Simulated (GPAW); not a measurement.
A run of GPAW 26.7.0 is set up as follows.

File run.py:

```python
from ase import Atoms
from ase.filters import FrechetCellFilter
from ase.io import write
from ase.optimize import BFGS
from ase.units import GPa
from gpaw import GPAW, PW, setup_paths

setup_paths.insert(0, '.')

atoms = Atoms(['Si', 'C'],
              cell=[[0.0, 2.179, 2.179],
                    [2.179, 0.0, 2.179],
                    [2.179, 2.179, 0.0]],
              scaled_positions=[[0.0, 0.0, 0.0],
                                [0.75, 0.75, 0.75]],
              pbc=True)

calc = GPAW(mode=PW(800),
            xc='PBEsol',
            kpts={'size': (10, 10, 10), 'gamma': True},
            occupations={'name': 'fermi-dirac', 'width': 0.05},
            nbands=11,
            convergence={'density': 1e-05, 'forces': 0.0001},
            maxiter=150,
            txt='gpaw.txt')
atoms.calc = calc
opt = BFGS(FrechetCellFilter(atoms, scalar_pressure=10 * GPa), trajectory='relax.traj', logfile='-')
done = opt.run(fmax=0.02, steps=60)
calc.write('gs.gpw')
write('result.traj', atoms)
print('Converged:', done)
print('Cell:', atoms.cell.cellpar().round(4))
print('Volume:', round(atoms.get_volume(), 4))
print(atoms.get_scaled_positions().round(5))
```

Potentials or basis: PAW data sets generated in the run's folder for this functional, pw.

Command:

```bash
$ gpaw-setup -f PBEsol C Si
$ OMP_NUM_THREADS=1 python run.py
```

Task: What does it give for the space group after relaxing (to 0.05 Å)?

Result: F-43m (No. 216).

Task: What does it give for the band gap on the k mesh?

Result: 1.20 eV, indirect (least direct gap 4.49 eV).

Step by step:
```
step  energy change (eV)  largest force (eV/Å)  pressure (GPa)  volume (Å³)
   1              0.0000                0.0000            0.99        20.69
   2              0.0043                0.0000            3.88        20.44
   3              0.0274                0.0000           10.21        19.92
```

Caveat: the real-space grid changes only in steps as the cell moves. A k mesh can miss the band edges.

Cost: the PBEsol cell relaxation behind this (2 atoms in its input) took 23 s (wall time) on one thread of Intel Xeon 6975P-C (Granite Rapids). The host was shared with other jobs, which can slow a run.
